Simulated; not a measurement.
The system is Zr.

```
Zr
1.0
    -1.73449    1.73449    1.73449
     1.73449   -1.73449    1.73449
     1.73449    1.73449   -1.73449
Zr
1
Direct
  0.00000 0.00000 0.00000
```

This isn't the form of Zr at room conditions, which is hcp.

The cell isn't the ideal one: volume scaled by 0.88.

| Quantity | Value |
| --- | --- |
| Program | unnamed code |
| Task | relaxation of cell and atoms |
| Functional | revPBE-LDA |
| Potentials or basis | all-electron LAPW, scalar-relativistic |
| Basis error allowed | 0.001 eV/atom |
| k mesh | 10 × 10 × 10 |
| Occupations | methfessel-paxton, width 0.01 eV |
| Spin | no spin polarisation |

At the start: volume 20.87 Å³/atom.

Question: Where does the relaxation end?

Answer: Over 5 steps the energy falls by 169.0 meV/atom and the volume is 24.47 Å³/atom (+17.2 %); space group Im-3m (No. 229, to 0.05 Å).

The path:
| step | energy change (eV) | largest force (eV/Å) | volume (Å³) |
| --- | --- | --- | --- |
| 1 | 0.0000 | 0.0000 | 20.87 |
| 2 | -0.1673 | 0.0000 | 24.08 |
| 3 | -0.1690 | 0.0000 | 24.43 |
| 4 | -0.1690 | 0.0000 | 24.47 |
| 5 | -0.1690 | 0.0000 | 24.47 |

Final structure:
```
Zr
1.0
    -1.82895    1.82895    1.82895
     1.82895   -1.82895    1.82895
     1.82895    1.82895   -1.82895
Zr
1
Direct
  0.00000 0.00000 0.00000
```

Run time: the revPBE-LDA cell relaxation behind this took 5.2 s of wall time on one thread of AMD EPYC 9R45 (Zen 5), with a peak memory of 0.3 GiB. Command: `dft run input.yaml --threads 1 --pin off --max-ram 2560MiB --backend cpu --events-out ev --progress --plain --runs-dir out`. The host was shared with other jobs. The program was a development build.
